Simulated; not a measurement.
**Lu: energy and pressure over a range of volumes**

How stiff is Lu, and at what volume does the pressure vanish? The cell is scaled evenly, atoms carried along, and solved with LAPW, PAW and all-electron datasets made for the crystal.

Computed with an electronic-structure code (DFT r²SCAN, scalar-relativistic, unless a step's input says otherwise).

**The experiment to reproduce.**

The values below are compiled ones from reference works and refer to bulk metal. The hcp phase is the stable form of lutetium at ambient pressure.

At 297 K the lattice constants are a = 3.5052 Å and c = 5.5494 Å [1], so the axial ratio lies below the ideal value for close-packed spheres. Thermal expansion, much stronger along c than along a, and zero-point motion make this cell larger than a static one, by roughly 0.3 % in mean length.

The density is given as 9.842 g/cm³ [3], as 9.84 g/cm³ [4], and as 9.842 g/cm³ at 20 °C [5]. These figures differ only in rounding, and they match the density implied by the cell. Because reference works often copy one another, the agreement is not independent confirmation.

The standard entropy at 298 K is 51.0 J/(mol K) [6]. The 4f shell of lutetium is full, so this entropy contains no contribution from disordered 4f moments. The standard enthalpy of sublimation to gaseous atoms is 427.6 kJ/mol [7].

The bulk modulus at room temperature is 47.6 GPa [2].

Lutetium readily dissolves hydrogen, which expands the lattice, so measured values depend on the purity of the metal. The compiled values suit a general comparison with calculation better than a fine test.

Sources

[1] a printed reference work, on crystal structure data of rare earth metals
[2] a printed reference work, on magnetic and structural properties of rare earth metals
[3] a printed reference work, on physical and magnetic constants of rare-earth metals
[4] a printed reference work, on magnetic properties of rare earth metals
[5] a printed reference work, on unit conversions and physical properties of metals
[6] a printed reference work, on thermodynamic properties of rare-earth metals
[7] a printed reference work, on standard thermodynamic properties of inorganic substances

The values used for the comparison:

A printed reference work, monograph reports, for a bulk crystal of Lu at 300 K: bulk modulus 47.6 GPa.

The results are compared with them further down.

## 1. Starting point

Symmetry: P6_3/mmc, No. 194, hexagonal system. The conventional cell has a = 3.518 Å, b = 3.518 Å, c = 5.446 Å, α = 90.00°, β = 90.00°, γ = 120.00°. Lu (site symmetry -6m2) has 12 Lu at 3.40 to 3.52 Å as nearest neighbours.

Coordinates:

```cif
data_structure
_symmetry_space_group_name_H-M 'P6_3/mmc'
_symmetry_Int_Tables_number 194
_cell_length_a 3.5181
_cell_length_b 3.5181
_cell_length_c 5.4461
_cell_angle_alpha 90.000
_cell_angle_beta 90.000
_cell_angle_gamma 120.000
_cell_volume 58.37
loop_
_atom_site_label
_atom_site_type_symbol
_atom_site_symmetry_multiplicity
_atom_site_Wyckoff_symbol
_atom_site_fract_x
_atom_site_fract_y
_atom_site_fract_z
_atom_site_occupancy
Lu1 Lu 2 c 0.33333 0.66667 0.25000 1
```

The file gives the conventional cell by its symmetry; the runs use the cell typed in the input.

Structure from a Materials Project entry, not relaxed further.

Atoms are numbered in the order of the input: Lu1, Lu2.

## 2. Volume × 0.96, LAPW

input.yaml

```yaml
crystal:
  lattice:
    - [3.470505096, 0.0, 0.0]
    - [-1.735252548, 3.0055455771, 0.0]
    - [0.0, 0.0, 5.3724795828]
  atoms:
    - { symbol: Lu, position: [0.3333333333, 0.6666666667, 0.25] }
    - { symbol: Lu, position: [0.6666666667, 0.3333333333, 0.75] }
kpoints:
  mp_grid: { grid: [12, 12, 7] }
scf:
  occupations: { method: fermi_dirac, width: 0.03 }
hamiltonian:
  xc: r2scan
  pseudopotentials: { kind: all_electron, lapw: { basis_error: 0.001 } }
output:
  forces: true
  stress: true
  eigenvalues: true
```

Run with:

```sh
$ dft run input.yaml --threads 1 --pin off --max-ram 2048MiB --backend cpu --events-out ev --progress --plain --runs-dir out
```

Standard output, cut to the lines that bear on the results:

```text
LAPW: plane waves up to 6.948 Å⁻¹, error target 1.0e-3 eV per atom; small_component_spin mean_spin; Lu in spheres of 1.676 Å, 35 of its electrons in bands, Dirac shells []
[...]
Pseudopotentials: kind: all_electron
Pseudopotential: Lu, LAPW, valence charge 35, Koelling and Harmon's equation, gaussian nucleus
Functional definition: r2SCAN
[...]
Crystal: 2 atoms, lattice volume = 56.039 Å³
Basis set: ecut = 183.90326621426965 eV, 311 PW (Γ), exchange–correlation at level 3
Bands: 42, of which v1, the nominal top of the filled ones, is band 35 counted from 1 (34 counted from 0)
Symmetry: 24 space group operations
Space group: P63/mmc (ITA 194), of the structure as read, at distance tolerance 3.8e-5 Å
k-points: 76 of 1008
[...]
SCF iter   1: F=—  HF=-792570.731167 eV  |F-HF|=—  |Δ(HF+E_count)|=         —  Δρ=1.30e-2  dr2=9.56e-2  dr2_τ=4.07e-1  ethr=1.36e-4  ⟨swp⟩=2.9  Hψ=20201  notcnv=0
[...]
the basis was enlarged: its passes take 4.2 MiB over the memory plan, 1 of 1 planned eigensolver slots
[...]
SCF iter   9: F=-792570.852132 eV  HF=-792570.852132 eV  |F-HF|=4.89e-9  |Δ(HF+E_count)|=   2.41e-7  Δρ=5.96e-6  dr2=2.60e-8  dr2_τ=1.62e-8  ethr=2.27e-10  ⟨swp⟩=3.0  Hψ=10019  notcnv=0
[...]
SCF converged after 9 iterations
Free energy (F): -792570.852132 eV
[...]
E sigma→0 (E₀):  -792570.847703 eV
Entropy (-TS):   -0.008858 eV (-4.429 meV/atom)
Fermi energy:    15.562113 eV
[...]
--- Forces (eV/Å), atoms counted from 1 ---
  atom   1  Lu    -0.00000000    -0.00000000    -0.00000000
  atom   2  Lu    -0.00000000     0.00000000     0.00000000
[...]
--- Stress (GPa, compression-positive) ---
        1.652454       0.000000       0.000000
       -0.000000       1.652454       0.000000
        0.000000       0.000000       1.873612
  P = ⅓ Tr σ = 1.7262 GPa (17.262 kbar)
--- Band table (eV; the first three rows and the last of 76) ---
[...]
```

It took 28 s on 1 thread of Arm Neoverse V1, shared host; peak memory 0.49 GiB.

Result: pressure 1.73 GPa; no gap.

## 3. Volume × 0.96, PAW

Changes to input.yaml since step 2:

```diff
@@ -14,3 +14,3 @@
   xc: r2scan
-  pseudopotentials: { kind: all_electron, lapw: { basis_error: 0.001 } }
+  pseudopotentials: { kind: paw }
 output:
@@ -19 +19,2 @@
   eigenvalues: true
+  efg: { contact_densities: true }
```

Run with:

```sh
$ dft run input.yaml --threads 1 --pin off --max-ram 2048MiB --backend cpu --events-out ev --progress --plain --runs-dir out
```

Standard output, cut to the lines that bear on the results:

```text
band count auto-derived: 31, from the close of a first SCF at 30 (N_el = 50.0; filled up to band 25; 30 by the electrons, moments and atoms)
Lu: output.efg is read without spin–orbit coupling, which moves field gradients at and beside such atoms by some per cent and up to a factor of two; PAW files take it under magnetization.noncollinear and magnetization.spin_orbit
[...]
Pseudopotentials: kind: paw
Pseudopotential: Lu, paw, valence charge 25, recommended cutoff 500 eV (meta_gga)
[... 1 set-up line as earlier in the session ...]
[...]
Crystal: 2 atoms, lattice volume = 56.039 Å³
Basis set: ecut = 500 eV, 1435 PW (Γ), exchange–correlation on 108×108×160 points (64 copies of the dense FFT grid, shifted against one another)
Bands: 30, of which v1, the nominal top of the filled ones, is band 25 counted from 1 (24 counted from 0)
[... 1 set-up line as earlier in the session ...]
[...]
Free energy (F): -29487.390236 eV
[...]
E sigma→0 (E₀):  -29487.385804 eV
Entropy (-TS):   -0.008864 eV (-4.432 meV/atom)
Fermi energy:    14.247892 eV
[...]
--- Forces (eV/Å), atoms counted from 1 ---
  atom   1  Lu    -0.00000000    -0.00000000    -0.00000000
  atom   2  Lu    -0.00000000     0.00000000     0.00000000
[...]
--- Stress (GPa, compression-positive) ---
        1.654883      -0.000000       0.000000
       -0.000000       1.654883      -0.000000
        0.000000      -0.000000       1.870220
  P = ⅓ Tr σ = 1.7267 GPa (17.267 kbar)
--- PAW observables at the nuclei: V_zz in 10²¹ V/m², potentials from the cell's mean, atoms counted from 1 ---
  atom   1  Lu V_zz =    +8.520480   η = 0.0000   by run symmetry: allowed
            electrostatic potential = -13870.908660 V   contact ρ = 6961667.968553 e/Å³
  atom   2  Lu V_zz =    +8.520480   η = 0.0000   by run symmetry: allowed
            electrostatic potential = -13870.908660 V   contact ρ = 6961667.968553 e/Å³
--- Band table (eV; the first three rows and the last of 76) ---
[...]
```

Wall time 32 s (1 thread of Arm Neoverse V1, shared host); peak memory 0.54 GiB.

This run gives: pressure 1.73 GPa; no gap; Vzz Lu1 8.52 (η = 0.00) (10²¹ V/m²).

## 4. Volume × 0.96, crystal datasets

Changes to input.yaml since step 3:

```diff
@@ -14,3 +14,3 @@
   xc: r2scan
-  pseudopotentials: { kind: paw }
+  pseudopotentials: { kind: all_electron, datasets: crystal }
 output:
```

Run with:

```sh
$ dft run input.yaml --threads 1 --pin off --max-ram 2048MiB --backend cpu --events-out ev --progress --plain --runs-dir out
```

Standard output, cut to the lines that bear on the results:

```text
[...]
band count auto-derived: 35 (N_el = 50.0; filled up to band 25; 30 by the electrons, moments and atoms)
Lu: output.efg is read without spin–orbit coupling, which moves field gradients at and beside such atoms by some per cent and up to a factor of two; PAW files take it under magnetization.noncollinear and magnetization.spin_orbit
[...]
[... 1 set-up line as earlier in the session ...]
Pseudopotential: Lu, paw, valence charge 25, recommended cutoff 340 eV (normal), Koelling and Harmon's equation, gaussian nucleus
[... 1 set-up line as earlier in the session ...]
[...]
Crystal: 2 atoms, lattice volume = 56.039 Å³
Basis set: ecut = 340 eV, 797 PW (Γ), exchange–correlation on 90×90×135 points (27 copies of the dense FFT grid, shifted against one another)
Bands: 35, of which v1, the nominal top of the filled ones, is band 25 counted from 1 (24 counted from 0)
[... 1 set-up line as earlier in the session ...]
[...]
Fermi energy:    15.562380 eV
[...]
  The terms above E_closure are by the made datasets' own strengths, without shells solved beside the bands.
--- Forces (eV/Å), atoms counted from 1 ---
  atom   1  Lu     0.00000000    -0.00000000    -0.00000000
  atom   2  Lu     0.00000000     0.00000000     0.00000000
[...]
--- Stress (GPa, compression-positive) ---
        1.658669      -0.000000       0.000000
       -0.000000       1.658669       0.000000
        0.000000       0.000000       1.878402
  P = ⅓ Tr σ = 1.7319 GPa (17.319 kbar)
--- PAW observables at the nuclei: V_zz in 10²¹ V/m², potentials from the cell's mean, atoms counted from 1 ---
  atom   1  Lu V_zz =    +8.673882   η = 0.0000   by run symmetry: allowed
            electrostatic potential = -13870.178136 V   contact ρ = 6948248.116502 e/Å³
  atom   2  Lu V_zz =    +8.673882   η = 0.0000   by run symmetry: allowed
            electrostatic potential = -13870.178136 V   contact ρ = 6948248.116502 e/Å³
--- Band table (eV; the first three rows and the last of 76) ---
[...]
```

Run time: 51 s. Hardware: 1 thread of Arm Neoverse V1, shared host; peak memory 0.87 GiB.

Read from it: pressure 1.73 GPa; no gap; Vzz Lu1 8.67 (η = 0.00) (10²¹ V/m²).

## 5. Volume × 0.98, LAPW

input.yaml

```yaml
crystal:
  lattice:
    - [3.4944403703, 0.0, 0.0]
    - [-1.7472201852, 3.0262741327, 0.0]
    - [0.0, 0.0, 5.4095323371]
  atoms:
    - { symbol: Lu, position: [0.3333333333, 0.6666666667, 0.25] }
    - { symbol: Lu, position: [0.6666666667, 0.3333333333, 0.75] }
kpoints:
  mp_grid: { grid: [12, 12, 7] }
scf:
  occupations: { method: fermi_dirac, width: 0.03 }
hamiltonian:
  xc: r2scan
  pseudopotentials: { kind: all_electron, lapw: { basis_error: 0.001 } }
output:
  forces: true
  stress: true
  eigenvalues: true
```

Run with:

```sh
$ dft run input.yaml --threads 1 --pin off --max-ram 2048MiB --backend cpu --events-out ev --progress --plain --runs-dir out
```

Standard output, cut to the lines that bear on the results:

```text
LAPW: plane waves up to 6.885 Å⁻¹, error target 1.0e-3 eV per atom; small_component_spin mean_spin; Lu in spheres of 1.687 Å, 35 of its electrons in bands, Dirac shells []
[...]
[... 3 set-up lines as earlier in the session ...]
[...]
Crystal: 2 atoms, lattice volume = 57.207 Å³
Basis set: ecut = 180.61387292821172 eV, 311 PW (Γ), exchange–correlation at level 3
Bands: 42, of which v1, the nominal top of the filled ones, is band 35 counted from 1 (34 counted from 0)
[... 1 set-up line as earlier in the session ...]
Space group: P63/mmc (ITA 194), of the structure as read, at distance tolerance 3.9e-5 Å
k-points: 76 of 1008
[...]
SCF iter   1: F=—  HF=-792570.740260 eV  |F-HF|=—  |Δ(HF+E_count)|=         —  Δρ=1.29e-2  dr2=9.74e-2  dr2_τ=3.66e-1  ethr=1.39e-4  ⟨swp⟩=2.9  Hψ=20188  notcnv=0
[...]
the basis was enlarged: its passes take 4.4 MiB over the memory plan, 1 of 1 planned eigensolver slots
[...]
SCF iter   9: F=-792570.860731 eV  HF=-792570.860731 eV  |F-HF|=4.77e-9  |Δ(HF+E_count)|=   2.82e-7  Δρ=6.10e-6  dr2=2.82e-8  dr2_τ=1.99e-8  ethr=2.53e-10  ⟨swp⟩=3.0  Hψ=10015  notcnv=0
[...]
SCF converged after 9 iterations
Free energy (F): -792570.860731 eV
[...]
E sigma→0 (E₀):  -792570.856352 eV
Entropy (-TS):   -0.008758 eV (-4.379 meV/atom)
Fermi energy:    15.204350 eV
[...]
--- Forces (eV/Å), atoms counted from 1 ---
  atom   1  Lu     0.00000000    -0.00000000     0.00000000
  atom   2  Lu    -0.00000000     0.00000000     0.00000000
[...]
--- Stress (GPa, compression-positive) ---
        0.542045      -0.000000       0.000000
       -0.000000       0.542045      -0.000000
        0.000000      -0.000000       0.868473
  P = ⅓ Tr σ = 0.6509 GPa (6.509 kbar)
--- Band table (eV; the first three rows and the last of 76) ---
[...]
```

Wall time 28 s (1 thread of Arm Neoverse V1, shared host); peak memory 0.49 GiB.

This run gives: pressure 0.65 GPa; no gap.

## 6. Volume × 0.98, PAW

Changes to input.yaml since step 5:

```diff
@@ -14,3 +14,3 @@
   xc: r2scan
-  pseudopotentials: { kind: all_electron, lapw: { basis_error: 0.001 } }
+  pseudopotentials: { kind: paw }
 output:
@@ -19 +19,2 @@
   eigenvalues: true
+  efg: { contact_densities: true }
```

Run with:

```sh
$ dft run input.yaml --threads 1 --pin off --max-ram 2048MiB --backend cpu --events-out ev --progress --plain --runs-dir out
```

Standard output, cut to the lines that bear on the results:

```text
band count auto-derived: 31, from the close of a first SCF at 30 (N_el = 50.0; filled up to band 25; 30 by the electrons, moments and atoms)
Lu: output.efg is read without spin–orbit coupling, which moves field gradients at and beside such atoms by some per cent and up to a factor of two; PAW files take it under magnetization.noncollinear and magnetization.spin_orbit
[...]
[... 3 set-up lines as earlier in the session ...]
[...]
Crystal: 2 atoms, lattice volume = 57.207 Å³
Basis set: ecut = 500 eV, 1459 PW (Γ), exchange–correlation on 108×108×160 points (64 copies of the dense FFT grid, shifted against one another)
Bands: 30, of which v1, the nominal top of the filled ones, is band 25 counted from 1 (24 counted from 0)
[... 1 set-up line as earlier in the session ...]
[...]
Free energy (F): -29487.398842 eV
[...]
E sigma→0 (E₀):  -29487.394462 eV
Entropy (-TS):   -0.008761 eV (-4.380 meV/atom)
Fermi energy:    13.917120 eV
[...]
--- Forces (eV/Å), atoms counted from 1 ---
  atom   1  Lu     0.00000000    -0.00000000     0.00000000
  atom   2  Lu    -0.00000000     0.00000000    -0.00000000
[...]
--- Stress (GPa, compression-positive) ---
        0.544114      -0.000000       0.000000
       -0.000000       0.544114      -0.000000
        0.000000      -0.000000       0.864761
  P = ⅓ Tr σ = 0.6510 GPa (6.510 kbar)
--- PAW observables at the nuclei: V_zz in 10²¹ V/m², potentials from the cell's mean, atoms counted from 1 ---
  atom   1  Lu V_zz =    +7.980641   η = 0.0000   by run symmetry: allowed
            electrostatic potential = -13870.510081 V   contact ρ = 6961663.765842 e/Å³
  atom   2  Lu V_zz =    +7.980641   η = 0.0000   by run symmetry: allowed
            electrostatic potential = -13870.510081 V   contact ρ = 6961663.765842 e/Å³
--- Band table (eV; the first three rows and the last of 76) ---
[...]
```

It took 32 s on 1 thread of Arm Neoverse V1, shared host; peak memory 0.54 GiB.

This run gives: pressure 0.65 GPa; no gap; Vzz Lu1 7.98 (η = 0.00) (10²¹ V/m²).

## 7. Volume × 1.02, LAPW

input.yaml

```yaml
crystal:
  lattice:
    - [3.5413512079, 0.0, 0.0]
    - [-1.7706756039, 3.0669001098, 0.0]
    - [0.0, 0.0, 5.4821521748]
  atoms:
    - { symbol: Lu, position: [0.3333333333, 0.6666666667, 0.25] }
    - { symbol: Lu, position: [0.6666666667, 0.3333333333, 0.75] }
kpoints:
  mp_grid: { grid: [12, 12, 7] }
scf:
  occupations: { method: fermi_dirac, width: 0.03 }
hamiltonian:
  xc: r2scan
  pseudopotentials: { kind: all_electron, lapw: { basis_error: 0.001 } }
output:
  forces: true
  stress: true
  eigenvalues: true
```

Run with:

```sh
$ dft run input.yaml --threads 1 --pin off --max-ram 2048MiB --backend cpu --events-out ev --progress --plain --runs-dir out
```

Standard output, cut to the lines that bear on the results:

```text
LAPW: plane waves up to 6.766 Å⁻¹, error target 1.0e-3 eV per atom; small_component_spin mean_spin; Lu in spheres of 1.710 Å, 35 of its electrons in bands, Dirac shells []
[...]
[... 3 set-up lines as earlier in the session ...]
[...]
Crystal: 2 atoms, lattice volume = 59.541 Å³
Basis set: ecut = 174.4268278827137 eV, 311 PW (Γ), exchange–correlation at level 3
Bands: 42, of which v1, the nominal top of the filled ones, is band 35 counted from 1 (34 counted from 0)
[... 2 set-up lines as earlier in the session ...]
k-points: 76 of 1008
[...]
SCF iter   1: F=—  HF=-792570.736843 eV  |F-HF|=—  |Δ(HF+E_count)|=         —  Δρ=1.28e-2  dr2=1.01e-1  dr2_τ=3.01e-1  ethr=1.44e-4  ⟨swp⟩=2.9  Hψ=20167  notcnv=0
[...]
the basis was enlarged: its passes take 4.2 MiB over the memory plan, 1 of 1 planned eigensolver slots
[...]
SCF iter   9: F=-792570.856093 eV  HF=-792570.856093 eV  |F-HF|=4.89e-9  |Δ(HF+E_count)|=   3.54e-7  Δρ=6.34e-6  dr2=3.28e-8  dr2_τ=2.50e-8  ethr=3.05e-10  ⟨swp⟩=3.0  Hψ=10020  notcnv=0
[...]
SCF converged after 9 iterations
Free energy (F): -792570.856093 eV
[...]
E sigma→0 (E₀):  -792570.851601 eV
Entropy (-TS):   -0.008986 eV (-4.493 meV/atom)
Fermi energy:    14.528623 eV
[...]
--- Forces (eV/Å), atoms counted from 1 ---
  atom   1  Lu    -0.00000000    -0.00000000     0.00000000
  atom   2  Lu     0.00000000     0.00000000     0.00000000
[...]
--- Stress (GPa, compression-positive) ---
       -1.391242       0.000000       0.000000
        0.000000      -1.391242       0.000000
        0.000000       0.000000      -0.902858
  P = ⅓ Tr σ = -1.2284 GPa (-12.284 kbar)
--- Band table (eV; the first three rows and the last of 76) ---
[...]
```

Wall time 29 s (1 thread of Arm Neoverse V1, shared host); peak memory 0.49 GiB.

In short: pressure -1.23 GPa; no gap.

## 8. Volume × 1.02, PAW

Changes to input.yaml since step 7:

```diff
@@ -14,3 +14,3 @@
   xc: r2scan
-  pseudopotentials: { kind: all_electron, lapw: { basis_error: 0.001 } }
+  pseudopotentials: { kind: paw }
 output:
@@ -19 +19,2 @@
   eigenvalues: true
+  efg: { contact_densities: true }
```

Run with:

```sh
$ dft run input.yaml --threads 1 --pin off --max-ram 2048MiB --backend cpu --events-out ev --progress --plain --runs-dir out
```

Standard output, cut to the lines that bear on the results:

```text
band count auto-derived: 31, from the close of a first SCF at 30 (N_el = 50.0; filled up to band 25; 30 by the electrons, moments and atoms)
Lu: output.efg is read without spin–orbit coupling, which moves field gradients at and beside such atoms by some per cent and up to a factor of two; PAW files take it under magnetization.noncollinear and magnetization.spin_orbit
[...]
[... 3 set-up lines as earlier in the session ...]
[...]
Crystal: 2 atoms, lattice volume = 59.541 Å³
Basis set: ecut = 500 eV, 1495 PW (Γ), exchange–correlation on 108×108×160 points (64 copies of the dense FFT grid, shifted against one another)
Bands: 30, of which v1, the nominal top of the filled ones, is band 25 counted from 1 (24 counted from 0)
[... 1 set-up line as earlier in the session ...]
[...]
Free energy (F): -29487.394214 eV
[...]
E sigma→0 (E₀):  -29487.389723 eV
Entropy (-TS):   -0.008981 eV (-4.491 meV/atom)
Fermi energy:    13.292165 eV
[...]
--- Forces (eV/Å), atoms counted from 1 ---
  atom   1  Lu    -0.00000000     0.00000000     0.00000000
  atom   2  Lu     0.00000000    -0.00000000     0.00000000
[...]
--- Stress (GPa, compression-positive) ---
       -1.389835      -0.000000       0.000000
       -0.000000      -1.389835       0.000000
        0.000000       0.000000      -0.906510
  P = ⅓ Tr σ = -1.2287 GPa (-12.287 kbar)
--- PAW observables at the nuclei: V_zz in 10²¹ V/m², potentials from the cell's mean, atoms counted from 1 ---
  atom   1  Lu V_zz =    +7.079113   η = 0.0000   by run symmetry: allowed
            electrostatic potential = -13869.753304 V   contact ρ = 6961656.119224 e/Å³
  atom   2  Lu V_zz =    +7.079113   η = 0.0000   by run symmetry: allowed
            electrostatic potential = -13869.753304 V   contact ρ = 6961656.119224 e/Å³
--- Band table (eV; the first three rows and the last of 76) ---
[...]
```

It took 32 s on 1 thread of Arm Neoverse V1, shared host; peak memory 0.55 GiB.

In short: pressure -1.23 GPa; no gap; Vzz Lu1 7.08 (η = 0.00) (10²¹ V/m²).

[end of part 1 of 2]
